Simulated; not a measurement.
The system is SnAu (Yuanjiangite).

```
CELL_PARAMETERS angstrom
4.31400 0.00000 0.00000
-2.15700 3.73603 0.00000
0.00000 0.00000 5.51200
ATOMIC_POSITIONS crystal
Au 0.00000 0.00000 0.50000
Au 0.00000 0.00000 0.00000
Sn 0.66667 0.33333 0.75000
Sn 0.33333 0.66667 0.25000
```

Base run:

| Quantity | Value |
| --- | --- |
| Program | unnamed code |
| Functional | PBEsol |
| Potentials or basis | built-in PAW |
| Cutoff | 420 eV |
| Density cutoff | 1680 eV |
| k mesh | 7 × 7 × 5 |
| Occupations | fermi-dirac, width 0.05 eV |
| Spin | spin-orbit coupling, no magnetisation |

Its results: band gap on the k mesh none (metal or under the smearing width); pressure 0.7 GPa.

The run is repeated on the same cell with these changes: spin from spin-orbit coupling, no magnetisation to no spin polarisation; potential files from those of the base run to others of the same set. What comes out?

Band gap on the k mesh none (metal or under the smearing width); pressure 1.5 GPa.

Caveats: the PAW data sets come from PBE, with cores solved anew for the run's functional, which leaves a small shift of forces and pressure.

Not every run made on this cell is shown here.

Wall-clock times with 4 atoms in the input: PBEsol band structure, 18 s; PBEsol band structure with spin-orbit coupling, 1.7 min. They ran on 2 threads of Intel Xeon at 2.5 GHz (Skylake/Cascade Lake). Each time covers all that its run computed. The hosts were shared, and the program was a development build.
